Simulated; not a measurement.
Wanted: the native input for a run.

```yaml
Task: band structure
Functional: LDA
Potentials_or_basis: built-in PAW
Cutoff: "420 eV (not typed: the program's choice for these potentials)"
k_mesh: 7 × 7 × 4
Occupations: fermi-dirac, width 0.05 eV
Spin: no spin polarisation
Path: "[[\"G\", \"X\", \"M\", \"G\", \"Z\", \"R\", \"A\", \"Z\"], [\"X\", \"R\"], [\"M\", \"A\"]]"
Points_for_each_segment_of_the_path: 14
```

BiBrO:

```
CELL_PARAMETERS angstrom
3.91600 0.00000 0.00000
0.00000 3.91600 0.00000
0.00000 0.00000 8.07700
ATOMIC_POSITIONS crystal
Bi 0.50000 0.00000 0.84600
Bi 0.00000 0.50000 0.15400
Br 0.50000 0.00000 0.34700
Br 0.00000 0.50000 0.65300
O 0.50000 0.50000 0.00000
O 0.00000 0.00000 0.00000
```

These files were run (other wordings do the same):

input.yaml

```yaml
crystal:
  lattice:
    - [3.916, 0.0, 0.0]
    - [0.0, 3.916, 0.0]
    - [0.0, 0.0, 8.077]
  atoms:
    - { symbol: Bi, position: [0.5, 0.0, 0.846] }
    - { symbol: Bi, position: [0.0, 0.5, 0.154] }
    - { symbol: Br, position: [0.5, 0.0, 0.347] }
    - { symbol: Br, position: [0.0, 0.5, 0.653] }
    - { symbol: O, position: [0.5, 0.5, 0.0] }
    - { symbol: O, position: [0.0, 0.0, 0.0] }
hamiltonian:
  xc: lda
  pseudopotentials: { kind: paw }
kpoints:
  mp_grid: { grid: [7, 7, 4] }
  band_path:
    path:
      - [[0.0, 0.0, 0.0], [0.0, 0.5, 0.0], [0.5, 0.5, 0.0], [0.0, 0.0, 0.0], [0.0, 0.0, 0.5], [0.0, 0.5, 0.5], [0.5, 0.5, 0.5], [0.0, 0.0, 0.5]]
      - [[0.0, 0.5, 0.0], [0.0, 0.5, 0.5]]
      - [[0.5, 0.5, 0.0], [0.5, 0.5, 0.5]]
    npoints: 14
scf:
  occupations: { method: fermi_dirac, width: 0.05 }
  n_extra_bands: 15
output:
  forces: true
  stress: true
  eigenvalues: true
  fatbands: true
```

Potentials or basis: built-in PAW.

Run with:

```sh
$ dft run input.yaml --threads 2 --pin off --max-ram 5632MiB --backend cpu --events-out ev --progress --plain --runs-dir out
```

It gave:

```json
{
  "Pressure": "-2.6 GPa",
  "Largest force": "0.192 eV/Å",
  "Band gap on the k mesh": "2.05 eV, indirect (least direct gap 2.21 eV)",
  "Band gap along the path": "2.04 eV, indirect (least direct gap 2.21 eV)"
}
```

Caveat: the pressure holds a Pulay correction of +0.3 GPa for the finite cutoff; spin-orbit coupling is left out, which as a rule narrows the gap of such compounds by several tenths of an eV; the PAW data sets come from PBE, with cores solved anew for the run's functional, which leaves a small shift of forces and pressure.

Run time: 19 s on 2 threads of Intel(R) Xeon(R) Platinum 8259CL CPU @ 2.50GHz (Skylake/Cascade Lake), on a shared host, peak memory 0.62 GiB.
